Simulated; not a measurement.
This script for a convergence test of the k-point mesh of MoS2, space group R3m with the program's Python interface holds a mistake.

`mos2.xyz`
```text
3
Lattice="1.58 0.91221343 6.15 -1.58 0.91221343 6.15 0.0 -1.82442685 6.15" Properties=species:S:1:pos:R:3 pbc="T T T"
Mo    0.00000000    0.00000000    0.00000000
S     0.00000000    0.00000000    4.61250000
S     0.00000000   -0.00000000    7.69365000
```

`mos2.py`:
```python
'''Convergence of MoS2 with the k-point mesh.'''

import dft as az


def main() -> None:
    crystal = az.Crystal.from_extxyz('old_mos2.xyz')

    job = (
        crystal.calculation()
        .occupations('fermi_dirac', width=0.1)
        .functional(az.Functional.PBE)
        .basis(550)
        .forces()
        .stress()
    )

    rows = []
    for value in [(3, 3, 3), (4, 4, 4), (5, 5, 5), (7, 7, 7), (8, 8, 8), (10, 10, 10)]:
        report = job.kpoints(mesh=value).run().report
        rows.append((value, report['free_energy_ev'] / len(report['lattice']['sites']), report['n_iterations'], sum(report['stress_gpa'][i][i] for i in range(3)) / 3, max(abs(f) for row in report['forces_ev_ang'] for f in row), report['n_kpoints']))

    print('        mesh   F/atom (eV)    iterations       P (GPa)  max component (eV/A)      k-points')
    for row in rows:
        print(f'{str(row[0]):>12s}  {row[1]:12.5f}  {row[2]:12d}  {row[3]:12.3f}  {row[4]:20.4f}  {row[5]:12d}')

    # the last row is the reference
    for row in rows[:-1]:
        shift = 1000 * (row[1] - rows[-1][1])
        print(f'{row[0]}: {shift:+.2f} meV/atom' + ('  (within 2 meV)' if abs(shift) < 2 else ''))


if __name__ == '__main__':
    main()
```

`python mos2.py` gives:
```text
Traceback (most recent call last):
  File "mos2.py", line 34, in <module>
    main()
    ~~~~^^
  File "mos2.py", line 7, in main
    crystal = az.Crystal.from_extxyz('old_mos2.xyz')
  ...
FileNotFoundError: [Errno 2] No such file or directory: 'old_mos2.xyz'
```
(Library frames cut from the traceback.)

Find the fault and give the corrected script.

The fault: the structure file's name is wrong. The change:

```diff
--- before
+++ after
@@ -6,3 +6,3 @@
 def main() -> None:
-    crystal = az.Crystal.from_extxyz('old_mos2.xyz')
+    crystal = az.Crystal.from_extxyz('mos2.xyz')
```

The mended script runs so:

```console
$ python mos2.py
        mesh   F/atom (eV)    iterations       P (GPa)  max component (eV/A)      k-points
   (3, 3, 3)   -2254.25436             8         5.197                0.2945             6
   (4, 4, 4)   -2254.27036             8         4.923                0.4856            13
   (5, 5, 5)   -2254.25130             8         5.350                0.5257            19
   (7, 7, 7)   -2254.25156             7         5.341                0.5204            44
   (8, 8, 8)   -2254.25133             7         5.347                0.5211            65
(10, 10, 10)   -2254.25140             7         5.345                0.5205           116
(3, 3, 3): -2.96 meV/atom
(4, 4, 4): -18.96 meV/atom
(5, 5, 5): +0.10 meV/atom  (within 2 meV)
(7, 7, 7): -0.16 meV/atom  (within 2 meV)
(8, 8, 8): +0.08 meV/atom  (within 2 meV)
```

Reading the output:
- The run is spin-unpolarised.
- Pressure is positive in compression.
- At these settings the cell as given stands under about 5 GPa, so it isn't at this functional's equilibrium volume.
- The starting cell is as deposited in a crystallographic database; the results hold for this polymorph, which needn't be the stable one.
- Shifts are counted from the finest mesh, which is itself no proven limit.
- Timing: 25 s on 1 thread of Arm Neoverse V2 (shared host), peak memory 0.5 GiB.

(Lines on the test bed's own set-up are left out of the output.)
